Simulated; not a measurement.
# LaSF

**The experiment.** The Crystallography Open Database holds a cell as deposited of tetragonal LaSF (space group P4/nmm), temperature not stated (2001): a, c = 4.040, 6.970 Å, 18.96 Å³/atom.

Level of theory: DFT, r²SCAN, scalar-relativistic, no spin polarisation; plane waves to 500 eV with PAW datasets, Γ-centred 6×6×4 mesh, 0.05 eV Gaussian smearing; PAW files: the program's generated set soft_2.

```cif
data_structure
_symmetry_space_group_name_H-M 'P4/nmm:1'
_symmetry_Int_Tables_number 129
_cell_length_a 4.0538
_cell_length_b 4.0538
_cell_length_c 6.9737
_cell_angle_alpha 90.000
_cell_angle_beta 90.000
_cell_angle_gamma 90.000
_cell_volume 114.60
loop_
_atom_site_label
_atom_site_type_symbol
_atom_site_symmetry_multiplicity
_atom_site_Wyckoff_symbol
_atom_site_fract_x
_atom_site_fract_y
_atom_site_fract_z
_atom_site_occupancy
La1 La 2 c 0.50000 0.00000 0.22990 1
S1 S 2 c 0.50000 0.00000 0.65164 1
F1 F 2 a 0.00000 0.00000 0.00000 1
```

The chain of runs began from a cell as deposited in COD, expanded in volume.

The cell above was scaled in volume, and shape and atoms were relaxed at each volume within its symmetry. Energies are counted from the cell above.

The cell is relaxed to zero pressure at this level.

```csv
V (Å³/atom),ΔE (meV/atom),P (GPa),gap on the mesh (eV)
18.34,10.1,4.4,1.78
18.72,2.4,2.1,1.83
19.10,0.0,0.0,1.87
19.48,2.3,-1.9,1.91
19.86,8.8,-3.5,1.94
20.44,25.5,-5.8,1.98
```

Q: What do the points give for the equilibrium volume, the bulk modulus and its pressure derivative (third-order Birch–Murnaghan)?

A: V0 = 19.10 Å³/atom, B0 = 99 GPa, B0′ = 4.4.

B0·V0 = 98.5 GPa × 19.10 Å³ = 11.75 eV/atom sets the scale: near the minimum ΔE ≈ ½ B0 V0 x², with x = V/V0 − 1, and a pressure of 1.0 GPa squeezes the volume by about 1 %. At the ends of the curve: x = −4.0 % predicts 9.4 meV/atom and the run gives 10.1; x = +7.0 % predicts 28.8 meV/atom and the run gives 25.5. The curve is steeper than the parabola on the compressed side and flatter on the expanded side: the bulk modulus rises with pressure.

**Against experiment.** r²SCAN gives 4.054, 6.974 Å and 19.10 Å³/atom, +0.8 % in volume (+0.2 % in length) from the database's cell. The static lattice lacks zero-point motion and thermal expansion, roughly 0.7 to 1.7 % in volume at 300 K (room temperature assumed) by Grüneisen's rule, γ·3k_BT/(B0·V0) with γ of 1 to 2.5, so this level's own overestimate is larger than the figure, nearer 1.4 to 2.4 %.

Kohn–Sham gaps of semilocal functionals lie under measured ones, often by a third or more. Scalar-relativistic only: spin–orbit splittings of the heavy atoms' levels are missing.

Wall-clock times with 6 atoms in the input, where recorded: r2SCAN fixed-volume relaxation (5 runs), 9.6 to 20 s each; r2SCAN single point, 25 s. They ran on 4 threads of Arm Neoverse V1. Launch command: `dft run input.yaml --threads 4 --pin off --max-ram 8192MiB --backend cpu --events-out ev --progress --plain --runs-dir out`. This isn't a like-for-like benchmark. The hosts were shared, so the times are rough. The program was a development build.
